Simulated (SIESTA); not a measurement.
# SiC (Moissanite 3C) under changes of volume

One of the cells (10.346 Å³/atom); the others are scaled copies at fixed shape and fractional positions:

```xyz
2
Lattice="0.0000 2.1790 2.1790 2.1790 0.0000 2.1790 2.1790 2.1790 0.0000" Properties=species:S:1:pos:R:3 pbc="T T T"
Si    0.0000    0.0000    0.0000
C     3.2685    3.2685    3.2685
```

```yaml
Program: SIESTA 5.4.2
Functional: BLYP
Potentials_or_basis: PseudoDojo 0.4 standard (PBE files)
Basis: DZP (energy shift 0.003 Ry)
Grid_cutoff: 500 Ry
Energy_shift: 0.003 Ry
k_mesh: 10 × 10 × 10
Occupations: fermi-dirac, width 0.05 eV
Spin: no spin polarisation
```

| volume (Å³/atom) | energy over the lowest point (meV/atom) | pressure (GPa) | gap on the mesh (eV) |
| --- | --- | --- | --- |
| 9.725 | 105.23 | 29.9 | 1.64 |
| 9.932 | 70.71 | 23.7 | 1.66 |
| 10.139 | ? | ? | ? |
| 10.346 | 24.04 | 13.0 | 1.68 |
| 10.553 | 10.37 | 8.3 | 1.70 |
| 10.760 | 2.55 | 3.9 | 1.71 |
| 10.967 | 0.00 | 0.1 | 1.72 |

What does the run at 10.139 Å³/atom give?

Energy over the lowest point 43.93 meV/atom; pressure 18.0 GPa; gap on the mesh 1.67 eV.

Worked out: A Birch-Murnaghan fit of order 3 (a polynomial in V^(-2/3)) to the other rows has its minimum at 10.97 Å³/atom, just outside them, with B0 = V·E''(V) = 196 GPa and B' = 3.9. It gives 43.90 meV/atom at 10.139 Å³/atom, against the run's 43.93, and -dE/dV = 18.0 GPa, against 18.0. A straight line through the other rows of the gap, of slope 0.66 eV per unit of ln V, gives 1.67 eV, against the run's 1.67.

Energies are extrapolated to zero smearing.

Caveats: the potentials were made for another functional, which shifts forces and pressure; the basis of atomic orbitals isn't converged, which shifts pressures, moduli and gaps.

A mesh can miss the band edges.

Run times: 7 timed runs behind this (BLYP single point; inputs of 2 atoms) took 29 to 37 s of wall time each (median 31 s), on one thread of AMD EPYC 9R45 (Zen 5). Launch command of the longest: `siesta < SiC.fdf > SiC.out 2>&1`. The hosts were shared with other jobs, which can slow a run.
